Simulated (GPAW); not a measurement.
# MnV (Pm-3m) in GPAW: single point with PBE

Aim: the single point of MnV with PBE.

Program: GPAW 26.7.0. These are calculated values, not measurements. Logs are shortened: lines on timing, memory, paths and dates and some standing lists are left out, and cuts for length are marked. The log counts tension as positive stress, the text compression.

### 1 The crystal as given

Symmetry: Pm-3m, No. 221, cubic system. The conventional cell has a = 2.900 Å, b = 2.900 Å, c = 2.900 Å, α = 90.00°, β = 90.00°, γ = 90.00°. Mn (site symmetry m-3m) is surrounded by 8 V at 2.51 Å. V (site symmetry m-3m) is surrounded by 8 Mn at 2.51 Å.

### 2 Single point, PBE, collinear spin, ferromagnetic start

run.py

```python
from ase.io import read
from gpaw import PW
from gpaw.dft import DFT

atoms = read('POSCAR')
atoms.set_initial_magnetic_moments([4.0, 2.0])

dft = DFT(atoms,
          mode=PW(600),
          xc='PBE',
          kpts={'size': (9, 9, 9), 'gamma': True},
          occupations={'name': 'fermi-dirac', 'width': 0.05},
          nbands=27,
          convergence={'density': 1e-05, 'energy': 1e-05},
          maxiter=150,
          txt='gpaw.txt')
print(f'Energy: {dft.calculate_energy():.6f} eV')
print('Forces (eV/A):')
print(dft.calculate_forces().round(4))
print('Stress (eV/A^3):', dft.calculate_stress().round(6))
print('Moments:', dft.magmoms()[1].round(3))
dft.write_gpw_file('gs.gpw')
```

POSCAR

```
MnV
1.0
    2.9000000000      0.0000000000      0.0000000000
    0.0000000000      2.9000000000      0.0000000000
    0.0000000000      0.0000000000      2.9000000000
Mn V
1 1
Direct
    0.0000000000      0.0000000000      0.0000000000
    0.5000000000      0.5000000000      0.5000000000
```

Potentials or basis: GPAW PAW data sets (gpaw-data 1.2.1), pw.

Started as:

```console
OMP_NUM_THREADS=1 python run.py
```

gpaw.txt:

```text
Diagonalizing LCAO Hamiltonian
Converting LCAO to pw mode
   .------.
  /|      |
 * |      |
 | | V    |
 | .------.
 |/      /
 Mn-----*

Atoms  # Å, Bohr magnetons
|   | symbol |        x |        y |        z |    initial magnetic moments |
|---|--------|----------|----------|----------|-----------------------------|
| 0 |     Mn | 0.000000 | 0.000000 | 0.000000 | ( 0.0000,  0.0000,  4.0000) |
| 1 |      V | 1.450000 | 1.450000 | 1.450000 | ( 0.0000,  0.0000,  2.0000) |

Unit cell  # Å
| periodic |        x |        y |        z |  lengths |    angles |
|----------|----------|----------|----------|----------|-----------|
|      yes | 2.900000 | 0.000000 | 0.000000 | 2.900000 | 90.000000 |
|      yes | 0.000000 | 2.900000 | 0.000000 | 2.900000 | 90.000000 |
|      yes | 0.000000 | 0.000000 | 2.900000 | 2.900000 | 90.000000 |

Number of symmetries: 48
Symmetry operations  # r_c * U_cc + t_c -> r_c
|    | kind |            matrix            |
|----|------|------------------------------|
|  0 |  E   |  1, 0, 0,  0, 1, 0,  0, 0, 1 |
|  1 |  σ   |  1, 0, 0,  0, 1, 0,  0, 0,-1 |
|  2 |  σ   |  1, 0, 0,  0, 0, 1,  0, 1, 0 |
|  3 |  C4  |  1, 0, 0,  0, 0, 1,  0,-1, 0 |
|  4 |  C4  |  1, 0, 0,  0, 0,-1,  0, 1, 0 |
|  5 |  σ   |  1, 0, 0,  0, 0,-1,  0,-1, 0 |
|  6 |  σ   |  1, 0, 0,  0,-1, 0,  0, 0, 1 |
|  7 |  C2  |  1, 0, 0,  0,-1, 0,  0, 0,-1 |
|  8 |  σ   |  0, 1, 0,  1, 0, 0,  0, 0, 1 |
|  9 |  C2  |  0, 1, 0,  1, 0, 0,  0, 0,-1 |
| 10 |  C3  |  0, 1, 0,  0, 0, 1,  1, 0, 0 |
| 11 |  S6  |  0, 1, 0,  0, 0, 1, -1, 0, 0 |
| 12 |  S6  |  0, 1, 0,  0, 0,-1,  1, 0, 0 |
| 13 |  C3  |  0, 1, 0,  0, 0,-1, -1, 0, 0 |
| 14 |  C4  |  0, 1, 0, -1, 0, 0,  0, 0, 1 |
| 15 |  S4  |  0, 1, 0, -1, 0, 0,  0, 0,-1 |
| 16 |  C3  |  0, 0, 1,  1, 0, 0,  0, 1, 0 |
| 17 |  S6  |  0, 0, 1,  1, 0, 0,  0,-1, 0 |
| 18 |  σ   |  0, 0, 1,  0, 1, 0,  1, 0, 0 |
| 19 |  C4  |  0, 0, 1,  0, 1, 0, -1, 0, 0 |
| 20 |  C2  |  0, 0, 1,  0,-1, 0,  1, 0, 0 |
| 21 |  S4  |  0, 0, 1,  0,-1, 0, -1, 0, 0 |
| 22 |  S6  |  0, 0, 1, -1, 0, 0,  0, 1, 0 |
| 23 |  C3  |  0, 0, 1, -1, 0, 0,  0,-1, 0 |
| 24 |  S6  |  0, 0,-1,  1, 0, 0,  0, 1, 0 |
| 25 |  C3  |  0, 0,-1,  1, 0, 0,  0,-1, 0 |
| 26 |  C4  |  0, 0,-1,  0, 1, 0,  1, 0, 0 |
| 27 |  σ   |  0, 0,-1,  0, 1, 0, -1, 0, 0 |
| 28 |  S4  |  0, 0,-1,  0,-1, 0,  1, 0, 0 |
| 29 |  C2  |  0, 0,-1,  0,-1, 0, -1, 0, 0 |
| 30 |  C3  |  0, 0,-1, -1, 0, 0,  0, 1, 0 |
| 31 |  S6  |  0, 0,-1, -1, 0, 0,  0,-1, 0 |
| 32 |  C4  |  0,-1, 0,  1, 0, 0,  0, 0, 1 |
| 33 |  S4  |  0,-1, 0,  1, 0, 0,  0, 0,-1 |
| 34 |  S6  |  0,-1, 0,  0, 0, 1,  1, 0, 0 |
| 35 |  C3  |  0,-1, 0,  0, 0, 1, -1, 0, 0 |
| 36 |  C3  |  0,-1, 0,  0, 0,-1,  1, 0, 0 |
| 37 |  S6  |  0,-1, 0,  0, 0,-1, -1, 0, 0 |
| 38 |  σ   |  0,-1, 0, -1, 0, 0,  0, 0, 1 |
| 39 |  C2  |  0,-1, 0, -1, 0, 0,  0, 0,-1 |
| 40 |  σ   | -1, 0, 0,  0, 1, 0,  0, 0, 1 |
| 41 |  C2  | -1, 0, 0,  0, 1, 0,  0, 0,-1 |
| 42 |  C2  | -1, 0, 0,  0, 0, 1,  0, 1, 0 |
| 43 |  S4  | -1, 0, 0,  0, 0, 1,  0,-1, 0 |
| 44 |  S4  | -1, 0, 0,  0, 0,-1,  0, 1, 0 |
| 45 |  C2  | -1, 0, 0,  0, 0,-1,  0,-1, 0 |
| 46 |  C2  | -1, 0, 0,  0,-1, 0,  0, 0, 1 |
| 47 |  i   | -1, 0, 0,  0,-1, 0,  0, 0,-1 |

BZ-sampling:
  Number of BZ points: 729
  Number of IBZ points: 35

  Monkhorst-Pack size: [9, 9, 9]
  Monkhorst-Pack shift: [0, 0, 0]

K-points  # in reciprocal-cell coordinates
|     |                                coordinates |     weight |
|-----|--------------------------------------------|------------|
|   0 | (  0.00000000,   0.00000000,   0.00000000) | 0.00137174 |
|   1 | (  0.11111111,   0.00000000,   0.00000000) | 0.00823045 |
|   2 | (  0.11111111,   0.11111111,   0.00000000) | 0.01646091 |
|   3 | (  0.11111111,   0.11111111,   0.11111111) | 0.01097394 |
|   4 | (  0.22222222,   0.00000000,   0.00000000) | 0.00823045 |
|   5 | (  0.22222222,   0.11111111,   0.00000000) | 0.03292181 |
|   6 | (  0.22222222,   0.11111111,   0.11111111) | 0.03292181 |
|   7 | (  0.22222222,   0.22222222,   0.00000000) | 0.01646091 |
|   8 | (  0.22222222,   0.22222222,   0.11111111) | 0.03292181 |
|   9 | (  0.22222222,   0.22222222,   0.22222222) | 0.01097394 |
| ... |                                            |            |
|  34 | (  0.44444444,   0.44444444,   0.44444444) | 0.01097394 |

Plane wave coefficients: 825
Cutoff: 600.0 eV

Spin-components: 2 (collinear spins)
Bands:           27
Projectors:      12
Spin-degeneracy: 1
Datatype:        complex128

Density:
  Valence electrons: 28.0
  Components: 2
  Grid points: [18 18 18]
  Charge: 0.0  # |e|

Potential:
  Grid points: [18 18 18]

species:
  Mn:
    name:    Manganese
    Z:       25.0
    valence: 15
    core:    10
    charge:  0.0  # [|e|]
    compensation charges:
      type: gauss
      rc: 0.38  # [Å]
      lmax: 2
    cutoffs:
      filter: 2.14  # [Å]
      core: 0.86  # [Å]
    projectors
    | kind |    occ | energy [eV] | rcut [Å] |
    |------|--------|-------------|----------|
    |   3s |  2.000 |     -85.859 |    1.275 |
    |   4s |  2.000 |      -5.106 |    1.275 |
    |   3p |  6.000 |     -54.597 |    1.281 |
    |   4p |  0.000 |      -1.371 |    1.281 |
    |   3d |  5.000 |      -6.771 |    1.138 |
    |    d |        |      20.441 |    1.138 |

    Using partial waves for Mn as LCAO basis

  V:
    name:    Vanadium
    Z:       23.0
    valence: 13
    core:    10
    charge:  0.0  # [|e|]
    compensation charges:
      type: gauss
      rc: 0.37  # [Å]
      lmax: 2
    cutoffs:
      filter: 2.14  # [Å]
      core: 0.96  # [Å]
    projectors
    | kind |    occ | energy [eV] | rcut [Å] |
    |------|--------|-------------|----------|
    |   3s |  2.000 |     -70.222 |    1.254 |
    |   4s |  2.000 |      -4.702 |    1.254 |
    |   3p |  6.000 |     -44.043 |    1.281 |
    |   4p |  0.000 |      -1.444 |    1.281 |
    |   3d |  3.000 |      -5.164 |    1.169 |
    |    d |        |      22.047 |    1.169 |

    Using partial waves for V as LCAO basis

Reference energy: -57334.583635  # eV

eigensolver:
  PPCG
  Converge bands: occupied
  niter=2

density mixing:
  MSR1-Mixer
  Pratt-step length: 0.05
  Maximum mixing coefficient: 0.75
  Old densities: 10
  SVD Regularization: 0.005
  Good broyden scale: 1.0
  Trust region scale: 1.0
  Backstep threshold: 4.0
  History deletion threshold: 6.0
  Fourier metric: weight=20.0, sigma=0.015

occupation numbers:
  Fermi-Dirac:
    width: 0.0500  # eV

poisson solver:
  ecut: 4800.0  # eV

xc functional:
[... 7 lines left out ...]

SCF iterations
|iter     | |      energy | eigst |  dens |  magmom |
|---------|-|-------------|-------|-------|---------|
|iter:   1| |  -17.161407 | +0.33 |       |  +6.0158|
|iter:   2| |  -16.992429 | -2.55 | -0.72 |  +5.8258|
|iter:   3| |  -18.919521 | -1.83 | -0.77 |  +4.2905|
|iter:   4| |  -18.380956 | -2.12 | -0.68 |  +2.9591|
|iter:   5| |  -19.844608 | -2.10 | -0.88 |  +0.7822|
|iter:   6| |  -18.731929 | -2.40 | -0.91 |  -0.6196|
|iter:   7| |  -18.768397 | -3.91 | -1.60 |  +0.0356|
|iter:   8| |  -18.774108 | -4.01 | -2.20 |  +0.0683|
|iter:   9| |  -18.776055 | -4.27 | -2.35 |  +0.1850|
|iter:  10| |  -18.780190 | -3.52 | -2.40 |  +0.1374|
|iter:  11| |  -18.783045 | -3.68 | -2.25 |  +0.1187|
|iter:  12| |  -18.788718 | -3.51 | -2.25 |  +0.0285|
|iter:  13| |  -18.788654 | -5.32 | -2.74 |  +0.0033|
|iter:  14| |  -18.788757c| -5.04 | -3.20 |  -0.0043|
|iter:  15| |  -18.788760c| -7.15 | -3.55 |  -0.0003|
|iter:  16| |  -18.788760c| -7.22 | -4.24 |  +0.0002|
|iter:  17| |  -18.788760c| -8.01c| -4.60 |  -0.0000|
|iter:  18| |  -18.788760c| -8.31c| -5.38c|  +0.0000|
SCF steps: 18
Energy contributions relative to reference atoms: (reference = -57334.583635)

Energy contributions:
  Kinetic:          -7.119717
  Coulomb:           4.351800
  Zero:              0.383640
  External:          0.000000
  Xc:              -16.400757
  Entropy:          -0.007453
  Spinorbit:         0.000000
  ----------------------------
  Free energy:     -18.792486
  Extrapolated:    -18.788760

Forces  # eV/Ang
|       x |       y |       z |
|---------|---------|---------|
| 0.00000 | 0.00000 | 0.00000 |  # Mn   0
| 0.00000 | 0.00000 | 0.00000 |  # V    1

Stress tensor  # eV/Ang^3
|        x |        y |        z |
|----------|----------|----------|
| 0.032556 | 0.000000 | 0.000000 |
| 0.000000 | 0.032556 | 0.000000 |
| 0.000000 | 0.000000 | 0.032556 |

Total magnetic moment: (0.000000, 0.000000, 0.000012)

Local magnetic moments
|        x |        y |        z |
|----------|----------|----------|
| 0.000000 | 0.000000 | 0.000004 |  # Mn   0
| 0.000000 | 0.000000 | 0.000009 |  # V    1

Writing to gs.gpw (mode='')

  __  _  _
 | _ |_)|_||  |
 |__||  | ||/\| - 26.7.0

Input parameters:
  mode=PW(ecut=600.0),
  convergence={'density': 1e-05, 'energy': 1e-05},
  kpts=MonkhorstPack(size=(9, 9, 9), gamma=True),
  maxiter=150,
  nbands=27,
  occupations=Occupations(name='fermi-dirac', width=0.05),
  xc=XC(name='PBE')
# Writing to gs.gpw (mode='')
```

Wall time 73 s (1 thread of AMD EPYC 7R43 (Zen 3), shared host); peak memory 0.17 GiB.

What came out:

| Quantity | Value |
| --- | --- |
| Free energy | -18.7925 eV |
| Pressure | -5.2 GPa |
| Band gap on the k mesh | none (metal or under the smearing width) |
| Net moment | 0.00 μB per cell |

Caveat: the starting moments collapsed, and a magnetic state may lie lower.

### 3 For comparison

An earlier run on the cell as given: functional PBE; potentials or basis GPAW PAW data sets (gpaw-data 1.2.1); cutoff 600 eV; basis pw; k mesh 9 × 9 × 9; occupations fermi-dirac, width 0.05 eV; collinear spin, ferromagnetic start; starting moments [4.0, 2.0] μB.

- Pressure: -5.2 GPa
- Band gap on the k mesh: none (metal or under the smearing width)
- Net moment: 0.00 μB per cell
